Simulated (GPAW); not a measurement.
Set up this calculation in GPAW 26.7.0, as an ASE script.

- Task: relaxation of cell and atoms
- Functional: PBEsol
- Potentials or basis: PAW data sets generated in the run's folder for this functional
- Cutoff: 600 eV
- Basis: pw
- k mesh: 6 × 6 × 8
- Occupations: fermi-dirac, width 0.05 eV
- Spin: no spin polarisation
- Target pressure: 30 GPa
- Maxiter: 150
- Optimizer: BFGS
- Fmax: 0.02 eV/Å
- Max steps: 60
- Target pressure: 30 GPa
- Convergence: density=1e-05 forces=0.0001

Crystal: Al2Cu.

```
Cu Al
1.0
     4.10518    0.00000    0.00000
     0.00000    4.10518    0.00000
     0.00000    0.00000    2.89131
Cu Al
1 2
Direct
  0.00000 0.00000 0.00000
  0.00000 0.50000 0.50000
  0.50000 0.00000 0.50000
```

The cell comes from a database or a generator and needn't be the stable form of this composition.

The input as run:

run.py

```python
from ase import Atoms
from ase.filters import FrechetCellFilter
from ase.io import write
from ase.optimize import BFGS
from ase.units import GPa
from gpaw import GPAW, PW, setup_paths

setup_paths.insert(0, '.')

atoms = Atoms(['Cu', 'Al', 'Al'],
              cell=[[4.105182, 0.0, 0.0],
                    [0.0, 4.105182, 0.0],
                    [0.0, 0.0, 2.891313]],
              scaled_positions=[[0.0, 0.0, 0.0],
                                [0.0, 0.5, 0.5],
                                [0.5, 0.0, 0.5]],
              pbc=True)

calc = GPAW(mode=PW(600),
            xc='PBEsol',
            kpts={'size': (6, 6, 8), 'gamma': True},
            occupations={'name': 'fermi-dirac', 'width': 0.05},
            nbands=20,
            convergence={'density': 1e-05, 'forces': 0.0001},
            maxiter=150,
            txt='gpaw.txt')
atoms.calc = calc
opt = BFGS(FrechetCellFilter(atoms, scalar_pressure=30 * GPa), trajectory='relax.traj', logfile='-')
done = opt.run(fmax=0.02, steps=60)
calc.write('gs.gpw')
write('result.traj', atoms)
print('Converged:', done)
print('Cell:', atoms.cell.cellpar().round(4))
print('Volume:', round(atoms.get_volume(), 4))
print(atoms.get_scaled_positions().round(5))
```

Potentials or basis: PAW data sets generated in the run's folder for this functional, pw.

Command:

```console
$ gpaw-setup -f PBEsol Al Cu
$ OMP_NUM_THREADS=1 python run.py
```

Results of the run:

```yaml
Relaxed_volume: 13.07 Å³/atom
Relaxed_cell: a = 3.850 Å, b = 3.850 Å, c = 2.645 Å, α = 90.00°, β = 90.00°, γ = 90.00°
Space_group_after_relaxing_to_0.05_Å: P4/mmm (No. 123)
Energy_change_on_relaxing_the_enthalpy_is_what_falls: +218.3 meV/atom
Ionic_steps: 9
Pressure_after_relaxing: 30.0 GPa
Band_gap_on_the_k_mesh: none (metal or under the smearing width)
```

Caveat: with this Cu data set, volumes or pressures lay over 1.5 % or 2 GPa off other programs in two to four cells of ten; the real-space grid changes only in steps as the cell moves; the volume moved by over 15 % at a fixed basis, so the end points are rough.

Wall time 2.8 min on 1 thread of Arm Neoverse V2, on a shared host, peak memory 0.32 GiB.
